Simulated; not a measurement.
Crystal: Ir.

```xyz
1
Lattice="0.0000 1.9156 1.9156 1.9156 0.0000 1.9156 1.9156 1.9156 0.0000" Properties=species:S:1:pos:R:3 pbc="T T T"
Ir    0.0000    0.0000    0.0000
```

Base run:

* Program: an electronic-structure code
* Functional: PBEsol
* Potentials or basis: all-electron LAPW, non-relativistic
* Cutoff: 283 eV (chosen from the basis error)
* Basis error allowed: 0.001 eV/atom
* k mesh: 12 × 12 × 12
* Occupations: fermi-dirac, width 0.05 eV
* Spin: no spin polarisation

Its results: pressure 36.9 GPa.

**Question.** The run is repeated on the same cell with these changes: potentials or basis from all-electron LAPW, non-relativistic to all-electron LAPW, scalar-relativistic. What comes out?

**Answer.** Pressure -0.7 GPa.

Caveats: the pressure on the cell as given is tens of GPa (some runs); relativity is left out, which matters for the heavier elements (some runs).

Of two timed runs behind this (PBEsol band structure), the shorter took 11 s of wall time and the longer 12 s, on one thread of Arm Neoverse V1. The hosts were shared, and the program was a development build.
